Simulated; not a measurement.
The system is MgSe.

```
Se Mg
1.0
     0.00000    2.72550    2.72550
     2.72550    0.00000    2.72550
     2.72550    2.72550    0.00000
Se Mg
1 1
Cartesian
  2.7255 2.7255 2.7255
  0.0000 0.0000 0.0000
```

- Program: an electronic-structure code
- Task: relaxation of cell and atoms
- Functional: LDA
- Potentials or basis: built-in PAW
- Cutoff: 420 eV (not typed: the program's choice for these potentials)
- k mesh: 8 × 8 × 8
- Occupations: fermi-dirac, width 0.05 eV
- Spin: no spin polarisation

At the start: volume 20.25 Å³/atom.

Question: Where does the relaxation end?

Answer: It ends after 4 steps and the volume is 19.60 Å³/atom (-3.2 %); space group Fm-3m (No. 225, to 0.05 Å).

Step by step:
| step | energy change (eV) | largest force (eV/Å) | volume (Å³) |
| --- | --- | --- | --- |
| 1 | 0.0000 | 0.0000 | 40.49 |
| 2 | -0.0087 | 0.0000 | 38.89 |
| 3 | -0.0091 | 0.0000 | 39.19 |
| 4 | -0.0090 | 0.0000 | 39.19 |

Final structure:
```
Se Mg
1.0
     0.00000    2.69607    2.69607
     2.69607    0.00000    2.69607
     2.69607    2.69607    0.00000
Se Mg
1 1
Cartesian
  2.6961 2.6961 2.6961
  0.0000 0.0000 0.0000
```

Caveat: the plane-wave basis is chosen anew once the cell has moved, so the energies of steps on either side of that aren't comparable; the PAW data sets come from PBE, with cores solved anew for the run's functional, which leaves a small shift of forces and pressure.

Time and hardware: the LDA cell relaxation behind this (2 atoms in its input) took 3.8 s of wall time on 2 threads of Arm Neoverse V1, with a peak memory of 0.25 GiB. Launch command: `dft run input.yaml --threads 2 --pin off --max-ram 5632MiB --backend cpu --events-out ev --progress --plain --runs-dir out`. The host was shared, so the time is rough. The program was a development build.
